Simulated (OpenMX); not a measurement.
Crystal: BiClO.

```
Bi Cl O
1.0
     3.88551    0.00000    0.00000
     0.00000    3.88551    0.00000
     0.00000    0.00000    7.34890
Bi Cl O
2 2 2
Direct
  0.00000 0.50000 0.67096
  0.50000 0.00000 0.32904
  0.50000 0.00000 0.85280
  0.00000 0.50000 0.14720
  0.50000 0.50000 0.50000
  0.00000 0.00000 0.50000
```

- Program: OpenMX 3.8.5
- Task: single point
- Functional: PBE
- Potentials or basis: OpenMX 2013 PBE set, Bi8.0-s3p2d2f1, Cl7.0-s2p2d1f1, O6.0-s2p2d1, grid cutoff 500 Ry
- k mesh: 7 × 7 × 5
- Occupations: fermi-dirac, width 0.05 eV
- Spin: no spin polarisation

On this cell: pressure 7.1 GPa; largest force 0.950 eV/Å; band gap on the k mesh 2.55 eV, indirect (least direct gap 2.95 eV).

The same run follows on a disturbed copy (atoms moved at random, drawn with an rms of 0.05 Å):

```xyz
6
Lattice="3.8855 0.0000 0.0000 0.0000 3.8855 0.0000 0.0000 0.0000 7.3489" Properties=species:S:1:pos:R:3 pbc="T T T"
Bi    0.0477    1.8618    4.9401
Bi    1.9218   -0.0387    2.4231
Cl    1.9604   -0.0064    6.2704
Cl   -0.0311    1.9213    1.1132
O     1.8972    1.9548    3.6835
O    -0.0237   -0.1101    3.6663
```

Question: What changes?

Answer: The energy moves by +11.9 meV/atom; pressure 7.5 GPa; largest force 0.979 eV/Å; band gap on the k mesh 2.49 eV, indirect (least direct gap 2.93 eV).

Forces on the atoms (eV/Å):
```
Bi  -0.427  0.009  0.881
Bi   0.017  0.115 -0.970
Cl  -0.112 -0.137  0.125
Cl   0.031 -0.003 -0.214
O    0.511 -0.734 -0.008
O   -0.018  0.751  0.187
```

Caveats: spin-orbit coupling is left out, which as a rule narrows the gap of such compounds by several tenths of an eV; an odd mesh through Γ misses points on the zone boundary, where band edges often lie; the basis of atomic orbitals isn't converged, which shifts pressures, moduli and gaps.

Of two timed runs behind this (PBE single point; inputs of 6 atoms), the shorter took 8 min of wall time and the longer 8.5 min, on one thread of Arm Neoverse V1. Launch command: `openmx BiClO.dat -nt 1 > BiClO.std`. The hosts were shared, so the times are rough.
